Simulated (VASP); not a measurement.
Set up this calculation in VASP 6.6.1, as an ASE script.

```
Task                   : band structure
Functional             : BEEF-vdW
Potentials or basis    : VASP PAW PBE potentials, release 64 (As, Al)
Cutoff                 : 520 eV
k mesh                 : 8 × 8 × 8
Occupations            : gaussian, width 0.1 eV
Spin                   : no spin polarisation
Further INCAR settings : ALGO = Normal; EDIFF = 1.00e-06; NBANDS = 6; ISYM = 0
```

Crystal: AlAs.

```
As Al
1.0
     0.00000    3.04896    3.04896
     3.04896    0.00000    3.04896
     3.04896    3.04896    0.00000
As Al
1 1
Direct
  0.25000 0.25000 0.25000
  0.00000 0.00000 0.00000
```

The cell isn't the ideal one: volume scaled by 1.25.

The input as run:

run.py

```python
from ase.calculators.vasp import Vasp
from ase.dft.bandgap import bandgap
from ase.spacegroup import crystal

atoms = crystal(
    ['As', 'Al'],
    basis=[[0.25, 0.25, 0.25], [0.0, 0.0, 0.0]],
    spacegroup=216,
    setting=1,
    cellpar=[6.09791195, 6.09791195, 6.09791195, 90.0, 90.0, 90.0],
    primitive_cell=True,
)
calc = Vasp(
    directory='calc',
    xc='beef-vdw',
    pp='PBE',
    setups='recommended',
    prec='Accurate',
    encut=520,
    ediff=1e-06,
    ismear=0,
    sigma=0.1,
    lreal=False,
    lasph=True,
    nelm=100,
    algo='Normal',
    isif=2,
    lwave=False,
    lcharg=True,
    isym=1,
    kpts=[8, 8, 8],
    gamma=True,
    nbands=6,
)
atoms.calc = calc

print('energy (eV):', atoms.get_potential_energy())
print('free energy (eV):', atoms.get_potential_energy(force_consistent=True))
efermi = calc.get_fermi_level()
print('Fermi level (eV):', efermi)
path = atoms.cell.bandpath(npoints=40, eps=1e-4)
print('path:', path.path)
calc.set(kpts=path.kpts, reciprocal=True, icharg=11, isym=0, lcharg=False)
calc.calculate(atoms)
print('gap on the path (eV):', bandgap(calc, efermi=efermi)[0])
print('direct gap on the path (eV):', bandgap(calc, efermi=efermi, direct=True)[0])
```

Potentials or basis: VASP PAW PBE potentials, release 64 (As, Al).

Run with:

```console
$ python run.py
```

It gave:

The band gap along the path is 0.50 eV, direct.

Caveat: the log is that of the step along the path at fixed density, whose energy, stress, charges and moments have no meaning.

Run time: 51 s on 1 thread of Intel(R) Xeon(R) Platinum 8488C (Sapphire Rapids) (shared host), peak memory 0.37 GiB.
